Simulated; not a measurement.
BaSn$_{2}$: what symmetry allows forces and stress to be

```yaml
crystal:
  lattice:
    - [4.68214, 0.00000, 0.00000]
    - [-2.34107, 4.05486, 0.00000]
    - [0.00000, 0.00000, 5.74832]
  atoms:
    - { symbol: Ba, position: [0.00000, 0.00000, 0.50178] }
    - { symbol: Sn, position: [0.66667, 0.33333, 0.88289] }
    - { symbol: Sn, position: [0.33333, 0.66667, 0.11533] }
```

The calculation used DFT PBEsol, scalar-relativistic, plane waves, PAW.

Cutoff 420 eV; k points 12×12×8 on the computed 3-atom cell (Γ-centred); Gaussian smearing, width 0.10 eV; no spin polarisation.

This distorted cell has space group P3m1, with 6 operations.

Question: Without a calculation: in which directions can each atom feel a force?

Answer: A force must be left unchanged by every operation that keeps its atom in place, so it lies in the space that those operations leave fixed. Atoms that the group maps onto each other feel forces of one size.
```
atom site symmetry operations at the site equivalent to atom allowed force (Cartesian)
 Ba1            3m.                       6                   1   along (0.00, 0.00, 1.00)
 Sn2            3m.                       6                   2   along (0.00, 0.00, 1.00)
 Sn3            3m.                       6                   3   along (0.00, 0.00, 1.00)
```

That leaves 3 independent force components of 9, tied by 1 condition that the forces sum to zero, so 2 remain. A relaxation in this cell that keeps the symmetry moves the atoms in these directions alone.

Question: And the stress tensor?

Answer: It must be invariant under the point group, which leaves 2 independent components: yz, xz, xy vanish; xx = yy.

Question: Do the computed values obey this?

Answer: Yes. Forces (eV/Å):
```
Ba1  0.000  0.000 -0.029
Sn2  0.000  0.000  0.637
Sn3  0.000  0.000 -0.608
```

Stress (GPa, compression positive, xx yy zz yz xz xy): -1.33 -1.33 -2.93 0.00 0.00 0.00. The program imposes the same operations on density, forces and stress, so this confirms the analysis and is no independent test of the calculation.

The PBEsol single point behind this (3 atoms in its input) took 33 s of wall time on one thread (processor not recorded). The program was a development build.
